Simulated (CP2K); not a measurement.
Crystal: Al2O3.

```
Al O
1.0
     2.88432    0.00000    0.00000
     0.00000    4.99580    0.00000
     0.00000    0.00000    9.33675
Al O
4 6
Direct
  0.03946 0.07365 0.20937
  0.49562 0.49182 0.14340
  0.99562 0.99182 0.84341
  0.49562 0.49182 0.84341
  0.99562 0.32515 0.21572
  0.49562 0.82515 0.21572
  0.49562 0.15848 0.99340
  0.99562 0.65848 0.99340
  0.99562 0.32515 0.77109
  0.49562 0.82515 0.77109
```

The cell comes from a database or a generator and needn't be the stable form of this composition.

The cell isn't the ideal one: atom 1 moved 0.75 Å.

Base run:

- Program: CP2K 2026.2
- Functional: vdW-DF-cx
- Potentials or basis: POTENTIAL_UZH Al GTH-PBE-q3, O GTH-PBE-q6; DZVP-MOLOPT-PBE-GTH basis
- Density cutoff: 11565 eV
- k mesh: 7 × 4 × 3
- Occupations: fermi-dirac, width 0.05 eV
- Spin: no spin polarisation

Its results: band gap on the k mesh 1.97 eV, direct; pressure 14.8 GPa; largest force 42.339 eV/Å.

Q: The run is repeated on the same cell with these changes: functional from vdW-DF-cx to OLYP. What comes out?

A: Band gap on the k mesh 2.18 eV, direct; pressure 14.2 GPa; largest force 41.856 eV/Å.

Caveats: the potentials were made for another functional, which shifts forces and pressure; an odd mesh through Γ misses points on the zone boundary, where band edges often lie; the basis of atomic orbitals isn't converged, which shifts pressures, moduli and gaps.

Of two timed runs behind this (inputs of 10 atoms), the shorter took 89 s of wall time and the longer 95 s, on one thread of Arm Neoverse V2. Launch command: `OMP_NUM_THREADS=1 cp2k.psmp -i al2o3_charges.inp -o al2o3_charges.out`. The hosts were shared with other jobs, which can slow a run.
